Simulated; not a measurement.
## Does ZrSiO4 in I4_1/amd form from SiO2 and ZrO2?

Plane-wave DFT with scalar-relativistic PAW potentials, cutoff 420 eV, Γ-centred meshes chosen by cell and gap, Gaussian smearing with energies taken to zero width. Every cell was relaxed (cell and atoms) in a run of its own, within the symmetry of its start. Functional: PBE.

The ternary relaxed to I4_1/amd, 12 atoms in the computed cell, a = 6.678 Å, c = 6.023 Å; sites (symmetry × multiplicity) Zr -4m2 × 4, Si -4m2 × 4, O .m. × 16.

Total energies hold large constants for each element; a whole number of eV per atom of each element is taken off below, which cancels in a balanced reaction.

| compound | lowest structure computed | structures tried | V (Å³/atom) | gap on mesh (eV) | E (eV per formula unit, common shift removed) |
| --- | --- | --- | --- | --- | --- |
| ZrSiO4 | I4_1/amd | 1 | 11.19 | 4.60 | -18.2201 |
| SiO2 | I-42d | 14 | 15.52 | 5.74 | -8.1047 |
| ZrO2 | P2_1/c | 12 | 12.02 | 3.65 | -10.0339 |

Task: Balance the reaction and work out its energy at 0 K.

Result: The balance is SiO2 + ZrO2 → ZrSiO4. ΔE = -0.081 eV per formula unit, -13.6 meV/atom, and the volume changes by -18.7 %. The ternary lies below these binaries, so it can form from them; whether it is stable also hangs on other ternaries and on other oxidation states, which this balance leaves out. Against the elements it is bound by 3.12 eV/atom, 230 times the size of this reaction energy: most of the binding is already in the binaries, and stability is decided by the small rest. A lower form of a binary that wasn't tried would raise the value, and a lower form of the ternary would lower it. This functional puts SiO2 lowest in I-42d, which isn't its usual phase at room temperature.

Timing: 6 timed runs behind this (inputs of 2 to 12 atoms) took 1.4 to 81 s of wall time each (median 27 s), on 1 to 8 threads of various Arm Neoverse and Intel Xeon processors (where recorded). Launch command of the longest: `dft run input.yaml --threads 8 --pin off --max-ram 20480MiB --backend cpu --events-out ev --progress --plain --runs-dir out`. Some hosts were shared, and the program was a development build.
